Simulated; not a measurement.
# GaSb (F-43m): several responses side by side

The conventional cell has a = 6.133 Å, b = 6.133 Å, c = 6.133 Å, α = 90.00°, β = 90.00°, γ = 90.00°. Ga (atom 1) is surrounded by 4 Sb at 2.66 Å. Around Sb (atom 2) lie 4 Ga at 2.66 Å.

The program runs use the cell relaxed by PAW under their functional.

Q: How stiff is it? (r²SCAN, all-electron LAPW, scalar-relativistic; a = 6.133 Å; k mesh 8×8×8, strains of ±0.008, fixed occupations, basis error target 1 meV/atom)

A: Elastic moduli (Hill averages, relaxed ions; θ_D from sound speeds over directions): B = 53.6 GPa, G = 34.9 GPa, C11 = 86.9 GPa, C44 = 43.6 GPa, ν = 0.233, θ_D = 269 K.

Q: How does it vibrate? (r²SCAN, all-electron LAPW, scalar-relativistic; a = 6.133 Å; k mesh 6×6×6, fixed occupations, basis error target 0.5 meV/atom; q mesh 2×2×2)

A: Harmonic phonons by finite displacements (no LO-TO term; negative means unstable): highest mode = 224 cm⁻¹, lowest at L = 45.6 cm⁻¹, lowest at X = 59.1 cm⁻¹, highest at Γ = 224 cm⁻¹.

Q: What are its gap and electron mass? (r²SCAN, all-electron LAPW, scalar-relativistic; a = 6.133 Å; k mesh 8×8×8, fixed occupations, basis error target 1 meV/atom)

A: Kohn-Sham band edges (generalised Kohn-Sham for r²SCAN; the gap between refined extrema, the direct gap on the fine mesh): gap = 0.42 eV, least direct gap = 0.42 eV, electron conductivity mass = 0.023 mₑ, ε∞ without local fields (PAW) = 15.64.

Q: How does it screen a field? (r²SCAN, PAW on the program's default frozen-core files (fitted under PBE), scalar-relativistic; a = 6.133 Å; k mesh 6×6×6, fixed occupations, cutoff 500 eV)

A: Dielectric response and Born charges by linear response (direction means): ε∞ = 15.66, largest |Z*| = 1.73 e, ε₀ = 16.8.

Q: How much do local fields and the kernel change ε∞?

A: From 15.64 (independent particles) to 15.66 (linear response), +0 %. The two sums use different k meshes, so a part of a few per cent can be the mesh's.

Caveats: constants at zero field, no piezoelectric stiffening (moduli); no spin-orbit coupling on heavy atoms (band edges); semilocal gaps are low, and light masses and ε∞ follow the gap (band edges); frozen-core PAW files fitted under PBE, their cores solved anew for the functional of the run (field response); zone-boundary modes aren't tested (field response); field response not resolved by the mesh (field response); semilocal gaps are low, so ε∞ comes out large.

Cost: 6 of the runs behind this took 36 s to 7.8 min of wall time each (median 2 min), on 1 to 2 threads of Arm Neoverse V2. Of these: r2SCAN band structure (2 runs, 2 atoms), 94 s to 2.3 min each on one thread; r2SCAN phonon run (2 runs), 74 s to 7.8 min each on 2 threads; r2SCAN elastic-constant run (2 atoms), 7.4 min on one thread. Launch command of the longest: `dft run input.yaml --threads 2 --pin off --max-ram 5120MiB --backend cpu --events-out ev --progress --plain --runs-dir out`. Each time covers all that its run computed. The hosts were shared, and the program was a development build.
